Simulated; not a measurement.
# MnAu (P4/mmm): further runs

The runs below take MnAu through relaxation of cell and atoms, with PBEsol.

All numbers are computed with an electronic-structure code; they aren't measurements. Logs are shortened: lines on timing, memory, paths and dates and some standing lists are left out, and cuts for length are marked.

## Step 1: Starting point

Symmetry: P4/mmm, No. 123, tetragonal system. The conventional cell has a = 3.189 Å, b = 3.189 Å, c = 3.310 Å, α = 90.00°, β = 90.00°, γ = 90.00°. Au (site symmetry 4/mmm) is surrounded by 8 Mn at 2.80 Å and 4 Au at 3.19 Å. Around Mn (site symmetry 4/mmm) lie 8 Au at 2.80 Å and 4 Mn at 3.19 Å.

The cell comes from a database or a generator and needn't be the stable form of this composition.

## Step 2: Relaxation of cell and atoms, PBEsol, collinear spin, ferromagnetic start

input.yaml

```yaml
crystal:
  lattice:
    - [3.188725, 0.0, 0.0]
    - [0.0, 3.188725, 0.0]
    - [0.0, 0.0, 3.309863]
  atoms:
    - { symbol: Au, position: [0.0, 0.0, 0.0] }
    - { symbol: Mn, position: [0.5, 0.5, 0.5], spin: 4.0 }
kpoints:
  mp_grid: { grid: [8, 8, 8] }
scf:
  occupations: { method: fermi_dirac, width: 0.05 }
hamiltonian:
  xc: pbesol
  pseudopotentials: { kind: all_electron, lapw: { basis_error: 0.001 } }
magnetization:
  spin_polarized: true
output:
  forces: true
  stress: true
relax:
  f_tol: 0.01
  max_steps: 60
  cell: {}
```

Potentials or basis: all-electron LAPW, scalar-relativistic.

Command:

```bash
> dft run input.yaml --threads 2 --pin off --max-ram 6144MiB --backend cpu --events-out ev --progress --plain --runs-dir out
```

Standard output:

```text
Warning: RAYON_NUM_THREADS=2 ignored (pool sized by the plan → 2); use --threads N
The last accepted step is kept in <dir> (removed where the run ends without a failure and the disk answers)
LAPW: plane waves up to 8.358 Å⁻¹, error target 1.0e-3 eV per atom; small_component_spin mean_spin; Mn in spheres of 1.314 Å, 15 of its electrons in bands, Dirac shells []; Au in spheres of 1.399 Å, 43 of its electrons in bands, Dirac shells [] (how accurate: hamiltonian.pseudopotentials.lapw.basis_error, Limitations)
Engine: dft, x86_64-unknown-linux-gnu
Pseudopotentials: kind: all_electron
Pseudopotential: Au, LAPW, valence charge 43, lapw/all_electron/scalar/gaussian/Au, Koelling and Harmon's equation, gaussian nucleus
Pseudopotential: Mn, LAPW, valence charge 15, lapw/all_electron/scalar/gaussian/Mn, Koelling and Harmon's equation, gaussian nucleus
Functional definition: PBEsol
  exchange = pbesol_x
  correlation = pbesol_c
Crystal: 2 atoms, lattice volume = 33.655 Å³
Basis set: ecut = 266.1326748260432 eV, 337 PW (Γ), exchange–correlation at level 2
Bands: 38, of which v1, the nominal top of the filled ones, is band 29 counted from 1 (28 counted from 0)
Symmetry: 16 space group operations
Space group: P4/mmm (ITA 123), of the structure as read, at distance tolerance 3.2e-5 Å
Magnetic group: BNS 123.339 (UNI 999), of the structure as read, at distance tolerance 3.2e-5 Å
k-points: 75 of 512
Non-local potential: Au, projectors of the file, none
Non-local potential: Mn, projectors of the file, none
Initial density: superposition of atomic densities (chi_scale 0.1, normalization cell, long waves kept (reshape's long-wave potential 0.00 eV rms))
Starting moments: Σ|m| = 4 μB on 1 of 2 sites
Initial wavefunctions: plane waves of lowest kinetic energy (no species holds an atomic orbital)
Functional: x = pbesol(κ = 0.804, μ = 0.12345679012345678), c = pbesol(β = 0.046)
iter 1 solved again at ethr=2.66e-3 eV; its pass at ethr=1.00e-1 eV (dr2=1.54e0 eV) is discarded
SCF iter   1: F=—  HF=-548581.438583 eV  |F-HF|=—  |Δ(HF+E_count)|=         —  Δρ=2.97e-2 (↑2.31e-2 ↓2.97e-2)  dr2=1.54e0  dr2_m=4.75e-3  M=3.907 μB ∫|m|=3.973 μB  β_m=0.30  ethr=2.66e-3  ⟨swp⟩=2.0  Hψ=36153  notcnv=0
Mixer restart at iter 1: flushing history
preconditioner: auto → Kerker (q_TF=auto, 2.987 Å⁻¹)  [metal: Δε(μ)=0.004 eV  Ē_g=10.974 eV  σ=0.050 eV  W_gap=0.02  n_scr=18 (ndim 8)  ℏωp=27.2 eV  f_vac=0.000  D(μ)=1.85/eV (n_scr^D=18)]
spin=Collinear: Kerker preconditioning applied to the charge; magnetization (m = ρ↑ − ρ↓) channel mixes plain (no charge-response kernel on spin).
iter 2 solved again at ethr=7.37e-5 eV; its pass at ethr=2.66e-3 eV (dr2=4.28e-2 eV) is discarded
SCF iter   2: F=—  HF=-548580.512823 eV  |F-HF|=—  |Δ(HF+E_count)|=   9.26e-1  Δρ=7.87e-3 (↑5.07e-3 ↓7.87e-3)  dr2=4.27e-2  dr2_m=2.62e-3  M=3.975 μB ∫|m|=4.074 μB  β_m=0.30  ethr=7.37e-5  ⟨swp⟩=2.0  Hψ=28198  notcnv=0
SCF iter   3: F=—  HF=-548580.523120 eV  |F-HF|=—  |Δ(HF+E_count)|=         —  Δρ=7.70e-3 (↑6.93e-3 ↓7.70e-3)  dr2=3.54e-2  dr2_m=9.59e-3  M=4.120 μB ∫|m|=4.225 μB  β_m=0.30  ethr=7.37e-5  ⟨swp⟩=2.0  Hψ=15990  notcnv=0
Mixer restart at iter 3: flushing history
the basis was enlarged: its passes take 625.1 KiB over the memory plan, 2 of 2 planned eigensolver slots
SCF iter   4: F=—  HF=-548580.510028 eV  |F-HF|=—  |Δ(HF+E_count)|=   1.31e-2  Δρ=5.85e-3 (↑5.15e-3 ↓5.85e-3)  dr2=2.24e-2  dr2_m=5.07e-3  M=4.120 μB ∫|m|=4.233 μB  β_m=0.65  ethr=6.10e-5  ⟨swp⟩=2.0  Hψ=15245  notcnv=0
SCF iter   5: F=—  HF=-548580.501802 eV  |F-HF|=—  |Δ(HF+E_count)|=   8.23e-3  Δρ=1.30e-3 (↑1.19e-3 ↓1.30e-3)  dr2=3.19e-3  dr2_m=6.60e-6  M=4.114 μB ∫|m|=4.252 μB  β_m=0.64  ethr=3.86e-5  ⟨swp⟩=2.1  Hψ=16254  notcnv=0
SCF iter   6: F=—  HF=-548580.501566 eV  |F-HF|=—  |Δ(HF+E_count)|=   2.37e-4  Δρ=8.53e-4 (↑8.21e-4 ↓8.53e-4)  dr2=1.41e-3  dr2_m=2.93e-6  M=4.113 μB ∫|m|=4.253 μB  β_m=0.82  ethr=5.50e-6  ⟨swp⟩=2.0  Hψ=15957  notcnv=0
[... 121 lines left out ...]
SCF iter   3: F=-548580.565534 eV  HF=-548580.565534 eV  |F-HF|=3.26e-9  |Δ(HF+E_count)|=   1.54e-8  Δρ=4.12e-7 (↑2.80e-7 ↓4.12e-7)  dr2=9.72e-11  dr2_m=1.49e-11  M=3.917 μB ∫|m|=4.069 μB  ethr=7.31e-12 (applied; sched 1.00e-12)  ⟨swp⟩=2.0  Hψ=15962  notcnv=0
SCF 9 converged in 3 iterations: F = -548580.565534 eV  dr2 = 9.72e-11
relax step   9: F+E_penalty+E_count = -548580.56553402 eV  Δ(F+E_penalty+E_count) = -1.715e-5 eV  max|allowed force component| = 8.875e-31 eV/Å  Δτ_max = 0.0000 Å  P = -0.013 GPa  Ω = 31.269 Å³  stress off target by 3.12e-2 GPa  SCF on the basis re-selected at this cell (its energy is not comparable with the rows above)  (3 SCF iters)
basis re-selected at this cell: Δ(F+E_penalty+E_count) = -1.715e-5 eV, ΔP = +0.000 GPa vs the last step (what re-selecting the basis moved, after the strain that the cell walked since its last selection, with what the two solves' SCF thresholds leave and, on support functions, any second-order correction that the steps lacked; it is no measure of the basis error at this ecutwfc). This SCF's stress stands 3.12e-2 GPa from its target on what of the cell is left free (relax.cell.stress_tol is 5.00e-2 GPa) and its largest allowed force component is 8.87e-31 eV/Å (relax.f_tol is 1.00e-2 eV/Å): within both
SCF converged after 3 iterations
Magnetization: 3.9171 μB (30.9585 up, 27.0415 down)
Absolute magnetization: 4.0695 μB (∫|ρ↑−ρ↓|)
Spin contamination: 0.1259 ħ² per cell (⟨S²⟩ above its minimum at these occupations)
Per-site moments (μB) at R_I (Å): [(0.06977954969582356, 1.3650473369078657), (3.7825938410739326, 1.2822997861182668)]
Free energy (F): -548580.565534 eV
Harris-Foulkes:  -548580.565534 eV  (|F-HF|=3.26e-9)
Internal energy: -548580.556241 eV  (E = F + TS)
E sigma→0 (E₀):  -548580.560888 eV
Entropy (-TS):   -0.009293 eV (-4.646 meV/atom)
Fermi energy:    21.101896 eV
--- Per-component energies (eV) ---
  E_band       = -4196.059271
  E_kinetic    = 621198.381168
  E_xc         = -11165.456573
  E_electrostatic = -1158613.480836  (all electrons and nuclei)
  E_smearing   = -0.009293  (= −TS)
  E_closure    = 0.000000  (closes the sum)
  E_atoms      = -548566.716174  (free atoms, spherical and without spin; not in F)
  Σ components = -548580.565534   (vs F -548580.565534, Δ=0.00e0)
  Basis errors (estimates in eV, not in F): energy 3.1e-4 per atom: plane waves 2.7e-4 (1.5e-4 summed), levels above the bands 6.1e-66, relativity 1.1e-8, radial functions 3.8e-5, core shells 8.3e-8; eigenvalues (radial functions only) 2.1e-6; not estimated: angular momenta, meshes, grids; target (lapw.basis_error) 1.0e-3; muffin-tin radii Mn 1.282 Å, Au 1.365 Å
--- Forces (eV/Å), atoms counted from 1 ---
  atom   1  Au    -0.00000000    -0.00000000     0.00000000
  atom   2  Mn     0.00000000     0.00000000     0.00000000
  max |Σ_I F_I| component: 1.58e-30 eV/Å
--- Stress (GPa, compression-positive) ---
       -0.003282       0.000000       0.000000
        0.000000      -0.003282       0.000000
        0.000000       0.000000      -0.031168
  P = ⅓ Tr σ = -0.0126 GPa (-0.126 kbar)
--- Relaxed structure (8 steps of the walk, 7 accepted, 1 SCFs on fresh bases) ---
  F+E_penalty+E_count = -548580.56553402 eV   max|allowed force component| = 8.875e-31 eV/Å   (the final SCF, on the basis selected at the relaxed cell)
  cell:  # Å, volume = 31.2694 Å³
    - [3.149343564034813, 2.9245426524082742e-33, 0.0]
    - [2.9245426524082742e-33, 3.149343564034813, 0.0]
    - [0.0, 0.0, 3.152678823099428]
  atoms:
    - { symbol: Au, position: [-1.2084047642852422e-33, 2.420680257681221e-34, 0.0] }
    - { symbol: Mn, position: [0.5, 0.5, 0.5] }
```

Run time: 4.5 min. Hardware: 2 threads of AMD EPYC 7R43 (Zen 3), shared host; peak memory 0.73 GiB.

What came out:

| Quantity | Value |
| --- | --- |
| Free energy | -548580.5655 eV |
| Relaxed volume | 15.63 Å³/atom |
| Relaxed cell | a = 3.149 Å, b = 3.149 Å, c = 3.153 Å, α = 90.00°, β = 90.00°, γ = 90.00° |
| Space group after relaxing (to 0.05 Å) | Pm-3m (No. 221) |
| Energy gained by relaxing | 32.0 meV/atom |
| Ionic steps | 8 |
| Pressure after relaxing | 0.0 GPa |
| Net moment | 3.92 μB per cell |
| Absolute moment | 4.07 μB per cell |
| Site moments | Au +0.07; Mn +3.78 μB |

Step by step:
```tsv
step	energy change (eV)	largest force (eV/Å)	volume (Å³)
1	0.0000	0.0000	33.65
2	-0.0182	0.0000	29.58
3	-0.0619	0.0000	31.62
4	-0.0635	0.0000	31.34
5	-0.0636	0.0000	31.28
6	-0.0637	0.0000	31.26
7	-0.0639	0.0000	31.27
8	-0.0639	0.0000	31.27
```

Final structure:
```
Au Mn
1.0
     3.14934    0.00000    0.00000
     0.00000    3.14934    0.00000
     0.00000    0.00000    3.15268
Au Mn
1 1
Direct
  0.00000 0.00000 0.00000
  0.50000 0.50000 0.50000
```

The run has no spin-orbit coupling, so splittings on Au are missing.

## Step 3: Relaxation of cell and atoms, PBEsol, collinear spin, ferromagnetic start, target pressure 5 GPa, at which the enthalpy is minimised

input.yaml, as its differences from that of step 2:

```diff
@@ -23,2 +23,2 @@
   max_steps: 60
-  cell: {}
+  cell: { p_target: 5 }
```

Potentials or basis: all-electron LAPW, scalar-relativistic.

Command:

```bash
> dft run input.yaml --threads 2 --pin off --max-ram 6144MiB --backend cpu --events-out ev --progress --plain --runs-dir out
```

Run time: 3.6 min. Hardware: 2 threads of AMD EPYC 7R43 (Zen 3), shared host; peak memory 0.75 GiB.

Results (log left out):

```yaml
Free_energy: -548580.5501 eV
Relaxed_volume: 15.12 Å³/atom
Relaxed_cell: a = 3.116 Å, b = 3.116 Å, c = 3.114 Å, α = 90.00°, β = 90.00°, γ = 90.00°
Space_group_after_relaxing_to_0.05_Å: Pm-3m (No. 221)
Energy_change_on_relaxing_the_enthalpy_is_what_falls: -24.3 meV/atom
Ionic_steps: 7
Pressure_after_relaxing: 5.0 GPa
Net_moment: 3.86 μB per cell
Absolute_moment: 4.00 μB per cell
Site_moments: Au +0.08; Mn +3.71 μB
```

The path:
| step | energy change (eV) | largest force (eV/Å) | volume (Å³) |
| --- | --- | --- | --- |
| 1 | 0.0000 | 0.0000 | 33.65 |
| 2 | 0.0127 | 0.0000 | 29.12 |
| 3 | -0.0562 | 0.0000 | 30.58 |
| 4 | -0.0492 | 0.0000 | 30.29 |
| 5 | -0.0465 | 0.0000 | 30.18 |
| 6 | -0.0485 | 0.0000 | 30.24 |
| 7 | -0.0485 | 0.0000 | 30.24 |

Final structure:
```cif
data_structure
_symmetry_space_group_name_H-M 'P 1'
_symmetry_Int_Tables_number 1
_cell_length_a 3.1158
_cell_length_b 3.1158
_cell_length_c 3.1143
_cell_angle_alpha 90.000
_cell_angle_beta 90.000
_cell_angle_gamma 90.000
_cell_volume 30.24
loop_
_atom_site_label
_atom_site_type_symbol
_atom_site_fract_x
_atom_site_fract_y
_atom_site_fract_z
_atom_site_occupancy
Au1 Au 0.00000 0.00000 0.00000 1
Mn1 Mn 0.50000 0.50000 0.50000 1
```

Spin-orbit coupling is left out, which matters for the levels of Au.

## Step 4: Relaxation of cell and atoms, PBEsol, collinear spin, ferromagnetic start, target pressure 10 GPa, at which the enthalpy is minimised

input.yaml, as its differences from that of step 3:

```diff
@@ -23,2 +23,2 @@
   max_steps: 60
-  cell: { p_target: 5 }
+  cell: { p_target: 10 }
```

Potentials or basis: all-electron LAPW, scalar-relativistic.

Command:

```bash
> dft run input.yaml --threads 2 --pin off --max-ram 6144MiB --backend cpu --events-out ev --progress --plain --runs-dir out
```

Standard output:

```text
Warning: RAYON_NUM_THREADS=2 ignored (pool sized by the plan → 2); use --threads N
[... 1 set-up line as earlier in the session ...]
LAPW: plane waves up to 8.358 Å⁻¹, error target 1.0e-3 eV per atom; small_component_spin mean_spin; Mn in spheres of 1.314 Å, 15 of its electrons in bands, Dirac shells []; Au in spheres of 1.399 Å, 43 of its electrons in bands, Dirac shells [] (how accurate: hamiltonian.pseudopotentials.lapw.basis_error, Limitations)
[... 7 set-up lines as earlier in the session ...]
Crystal: 2 atoms, lattice volume = 33.655 Å³
Basis set: ecut = 266.1326748260432 eV, 337 PW (Γ), exchange–correlation at level 2
Bands: 38, of which v1, the nominal top of the filled ones, is band 29 counted from 1 (28 counted from 0)
[... 2 set-up lines as earlier in the session ...]
Magnetic group: BNS 123.339 (UNI 999), of the structure as read, at distance tolerance 3.2e-5 Å
k-points: 75 of 512
[... 3 set-up lines as earlier in the session ...]
Starting moments: Σ|m| = 4 μB on 1 of 2 sites
[... 2 set-up lines as earlier in the session ...]
iter 1 solved again at ethr=2.66e-3 eV; its pass at ethr=1.00e-1 eV (dr2=1.54e0 eV) is discarded
SCF iter   1: F=—  HF=-548581.438583 eV  |F-HF|=—  |Δ(HF+E_count)|=         —  Δρ=2.97e-2 (↑2.31e-2 ↓2.97e-2)  dr2=1.54e0  dr2_m=4.75e-3  M=3.907 μB ∫|m|=3.973 μB  β_m=0.30  ethr=2.66e-3  ⟨swp⟩=2.0  Hψ=36153  notcnv=0
Mixer restart at iter 1: flushing history
preconditioner: auto → Kerker (q_TF=auto, 2.987 Å⁻¹)  [metal: Δε(μ)=0.004 eV  Ē_g=10.974 eV  σ=0.050 eV  W_gap=0.02  n_scr=18 (ndim 8)  ℏωp=27.2 eV  f_vac=0.000  D(μ)=1.85/eV (n_scr^D=18)]
[... 93 lines left out ...]
preconditioner: auto → none  [metal: Δε(μ)=0.021 eV  Ē_g=12.907 eV  σ=0.050 eV  W_gap=0.11  n_scr=6 (ndim 8)  ℏωp=29.0 eV  f_vac=0.000  D(μ)=0.93/eV (n_scr^D=6)]
iter 2 solved again at ethr=1.00e-12 eV; its pass at ethr=1.30e-12 eV (dr2=6.91e-11 eV) is discarded
SCF iter   2: F=—  HF=-548580.512358 eV  |F-HF|=—  |Δ(HF+E_count)|=   6.90e-8  Δρ=1.48e-6 (↑1.48e-6 ↓6.73e-7)  dr2=6.91e-11  dr2_m=7.20e-11  M=3.837 μB ∫|m|=3.963 μB  β_m=0.59  ethr=5.21e-12 (applied; sched 1.00e-12)  ⟨swp⟩=2.0  Hψ=27322  notcnv=0
SCF iter   3: F=-548580.512358 eV  HF=-548580.512358 eV  |F-HF|=3.14e-9  |Δ(HF+E_count)|=   1.63e-8  Δρ=4.13e-7 (↑4.13e-7 ↓4.13e-7)  dr2=2.10e-10  dr2_m=5.46e-12  M=3.837 μB ∫|m|=3.963 μB  ethr=7.28e-12 (applied; sched 1.00e-12)  ⟨swp⟩=2.0  Hψ=15959  notcnv=0
SCF 7 converged in 3 iterations: F = -548580.512358 eV  dr2 = 2.10e-10
relax step   7: F+E_penalty+E_count = -548580.51235777 eV  Δ(F+E_penalty+E_count) = -1.661e-5 eV  max|allowed force component| = 2.564e-30 eV/Å  Δτ_max = 0.0000 Å  P = +10.004 GPa  Ω = 29.420 Å³  stress off target by 6.82e-3 GPa  SCF on the basis re-selected at this cell (its energy is not comparable with the rows above)  (3 SCF iters)
basis re-selected at this cell: Δ(F+E_penalty+E_count) = -1.661e-5 eV, ΔP = -0.000 GPa vs the last step (what re-selecting the basis moved, after the strain that the cell walked since its last selection, with what the two solves' SCF thresholds leave and, on support functions, any second-order correction that the steps lacked; it is no measure of the basis error at this ecutwfc). This SCF's stress stands 6.82e-3 GPa from its target on what of the cell is left free (relax.cell.stress_tol is 5.00e-2 GPa) and its largest allowed force component is 2.56e-30 eV/Å (relax.f_tol is 1.00e-2 eV/Å): within both
SCF converged after 3 iterations
Magnetization: 3.8371 μB (30.9185 up, 27.0815 down)
Absolute magnetization: 3.9634 μB (∫|ρ↑−ρ↓|)
Spin contamination: 0.1114 ħ² per cell (⟨S²⟩ above its minimum at these occupations)
Per-site moments (μB) at R_I (Å): [(0.09622096696300986, 1.3375928794263683), (3.6669329979762146, 1.2565095852917785)]
Free energy (F): -548580.512358 eV
Harris-Foulkes:  -548580.512358 eV  (|F-HF|=3.14e-9)
Internal energy: -548580.504479 eV  (E = F + TS)
E sigma→0 (E₀):  -548580.508418 eV
Entropy (-TS):   -0.007879 eV (-3.939 meV/atom)
Fermi energy:    22.667394 eV
--- Per-component energies (eV) ---
  E_band       = -4111.798778
  E_kinetic    = 621204.090821
  E_xc         = -11166.626249
  E_electrostatic = -1158617.969051  (all electrons and nuclei)
  E_smearing   = -0.007879  (= −TS)
  E_closure    = 0.000000  (closes the sum)
  E_atoms      = -548566.716174  (free atoms, spherical and without spin; not in F)
  Σ components = -548580.512358   (vs F -548580.512358, Δ=0.00e0)
  Basis errors (estimates in eV, not in F): energy 3.2e-4 per atom: plane waves 2.9e-4 (1.5e-4 summed), levels above the bands 3.2e-70, relativity 1.4e-8, radial functions 4.0e-5, core shells 1.6e-7; eigenvalues (radial functions only) 1.7e-6; not estimated: angular momenta, meshes, grids; target (lapw.basis_error) 1.0e-3; muffin-tin radii Mn 1.257 Å, Au 1.338 Å
--- Forces (eV/Å), atoms counted from 1 ---
  atom   1  Au    -0.00000000    -0.00000000     0.00000000
  atom   2  Mn    -0.00000000    -0.00000000     0.00000000
  max |Σ_I F_I| component: 7.49e-30 eV/Å
--- Stress (GPa, compression-positive) ---
       10.003256       0.000000       0.000000
        0.000000      10.003256       0.000000
        0.000000       0.000000      10.006819
  P = ⅓ Tr σ = 10.0044 GPa (100.044 kbar)
--- Relaxed structure (6 steps of the walk, 6 accepted, 1 SCFs on fresh bases) ---
  F+E_penalty+E_count = -548580.51235777 eV   max|allowed force component| = 2.564e-30 eV/Å   (the final SCF, on the basis selected at the relaxed cell)
  cell:  # Å, volume = 29.4204 Å³
    - [3.087213585366325, 8.559637031438851e-34, 0.0]
    - [8.559637031438851e-34, 3.087213585366325, 0.0]
    - [0.0, 0.0, 3.086847439421589]
  atoms:
    - { symbol: Au, position: [-3.3502819337331108e-34, 1.2740228387339222e-34, 0.0] }
    - { symbol: Mn, position: [0.5, 0.5, 0.5] }
```

Run time: 2.9 min. Hardware: 2 threads of AMD EPYC 7R43 (Zen 3), shared host; peak memory 0.75 GiB.

Results:

```yaml
Free_energy: -548580.5124 eV
Relaxed_volume: 14.71 Å³/atom
Relaxed_cell: a = 3.087 Å, b = 3.087 Å, c = 3.087 Å, α = 90.00°, β = 90.00°, γ = 90.00°
Space_group_after_relaxing_to_0.05_Å: Pm-3m (No. 221)
Energy_change_on_relaxing_the_enthalpy_is_what_falls: -5.4 meV/atom
Ionic_steps: 7
Pressure_after_relaxing: 10.0 GPa
Net_moment: 3.84 μB per cell
Absolute_moment: 3.96 μB per cell
Site_moments: Au +0.10; Mn +3.67 μB
```

The path:
| step | energy change (eV) | largest force (eV/Å) | volume (Å³) |
| --- | --- | --- | --- |
| 1 | 0.0000 | 0.0000 | 33.65 |
| 2 | 0.0177 | 0.0000 | 29.06 |
| 3 | -0.0175 | 0.0000 | 29.56 |
| 4 | -0.0128 | 0.0000 | 29.46 |
| 5 | -0.0099 | 0.0000 | 29.41 |
| 6 | -0.0107 | 0.0000 | 29.42 |
| 7 | -0.0107 | 0.0000 | 29.42 |

Final structure:
```
CELL_PARAMETERS angstrom
3.08721 0.00000 0.00000
0.00000 3.08721 0.00000
0.00000 0.00000 3.08685
ATOMIC_POSITIONS crystal
Au 0.00000 0.00000 0.00000
Mn 0.50000 0.50000 0.50000
```

## Step 5: The runs side by side

| cell | pressure (GPa) | moment (μB) |
| --- | --- | --- |
| relaxed | 0.0 | 3.92 |
| relaxed to 5 GPa | 5.0 | 3.86 |
| relaxed to 10 GPa | 10.0 | 3.84 |

Alike in all rows: task relaxation of cell and atoms; level PBEsol; potentials or basis all-electron LAPW, scalar-relativistic; spin collinear, ferromagnetic start; k mesh 8 × 8 × 8; smearing fermi-dirac 0.05 eV; basis error allowed 0.001 eV/atom.

Compare energies only between runs with the same functional and basis.
